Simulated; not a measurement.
**LuNiC2: the effect of Hubbard term**

LuNiC2:

```
Lu Ni C
1.0
     3.44770    0.00000    0.00000
     0.00000    2.22836    2.95700
     0.00000   -2.22836    2.95700
Lu Ni C
1 1 2
Direct
  0.00000 0.99823 0.99823
  0.50000 0.38891 0.38891
  0.50000 0.54479 0.85307
  0.50000 0.85307 0.54479
```

The cell is a database's computed one.

Alike in all runs:

| Item | Value |
| --- | --- |
| Program | unnamed code |
| Task | projected density of states |
| Functional | r2SCAN |
| Potentials or basis | built-in PAW |
| Cutoff | 500 eV (not typed: the program's choice for these potentials) |
| k mesh | 8 × 8 × 8 |
| Occupations | fermi-dirac, width 0.05 eV |
| Spin | collinear spin, ferromagnetic start |
| Starting moments | [0.0, 1.0, 0.0, 0.0] μB |
| Hubbard projectors | ortho-atomic (the default) |
| Double counting | fll (the default) |

**Question.** One run gave: pressure 1.4 GPa; largest force 0.29 eV/Å. Which Hubbard term did it use?
A. Ni d U = 3 eV
B. Ni d U = 1 eV
C. Ni d U = 2 eV
D. none
E. Ni d U = 4 eV

**Answer.** A.

```tsv
Hubbard term	pressure (GPa)	largest force (eV/Å)
none	0.7	0.09
Ni d U = 1 eV	0.9	0.16
Ni d U = 2 eV	1.2	0.23
Ni d U = 3 eV	1.4	0.29
Ni d U = 4 eV	1.7	0.35
Ni d U = 5 eV	2.1	0.41
```

Caveats: the magnetic or orbital state may not be the lowest; spin-orbit coupling is left out, which moves the levels of the heavy elements; the PAW data sets come from PBE, with cores solved anew for the run's functional, which leaves a small shift of forces and pressure; the density of states is complete only up to the lowest level of the last band computed; the starting moments weren't kept; the U is typed as a test and isn't derived for this compound (some runs).

Cost: 6 timed runs behind this (inputs of 4 atoms) took 3.4 to 4.2 min of wall time each (median 3.8 min), on 2 threads of Arm Neoverse V2. Launch command: `dft run input.yaml --threads 2 --pin off --max-ram 5632MiB --backend cpu --events-out ev --progress --plain --runs-dir out`. The hosts were shared, and the program was a development build.
